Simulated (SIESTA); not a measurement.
## Si2W in SIESTA: the effect of strain zz

Crystal: Si2W.

```
W Si
1.0
    -1.60690    1.60690    3.75835
     1.60690   -1.60690    3.75835
     1.60690    1.60690   -3.75835
W Si
1 2
Direct
  0.00000 0.00000 0.00000
  0.66530 0.66530 0.00000
  0.33470 0.33470 0.00000
```

The cell isn't the ideal one: cell strained along z.

Alike in all runs:

* Program: SIESTA 5.4.2
* Task: single point
* Functional: PBE
* Potentials or basis: PseudoDojo 0.4 standard (PBE files)
* Basis: DZP (energy shift 0.003 Ry; two zetas on semicore shells)
* Grid cutoff: 800 Ry
* Energy shift: 0.003 Ry
* k mesh: 8 × 8 × 8
* Occupations: fermi-dirac, width 0.05 eV
* Spin: no spin polarisation

```tsv
strain zz	pressure (GPa)	largest force (eV/Å)
-0.04	?	?
-0.02	9.9	0.17
-0.01	7.1	0.15
0	4.5	0.11
0.01	2.1	0.08
0.02	-0.2	0.05
0.04	-4.2	0.02
```

Q: What does the run with strain zz -0.04 give?

A: Pressure 16.3 GPa; largest force 0.21 eV/Å.

Worked out: A parabola through the other rows of the pressure, of slope -321 GPa per unit of strain zz there, extrapolates to 16.0 GPa, against the run's 16.3. A parabola through the other rows of the largest force, of slope -4.43 eV/Å per unit of strain zz there, extrapolates to 0.26 eV/Å, against the run's 0.21.

Caveats: short orbitals over semicore shells can move pressures by several GPa; the basis of atomic orbitals isn't converged, which shifts pressures, moduli and gaps.

Cost: 7 timed runs behind this (PBE single point; inputs of 3 atoms) needed 2.2 to 2.8 min of wall time each (median 2.2 min), on one thread of Arm Neoverse V1. Launch command of the longest: `siesta Si2W.fdf > Si2W.out 2>&1`. The hosts were shared with other jobs, which can slow a run.
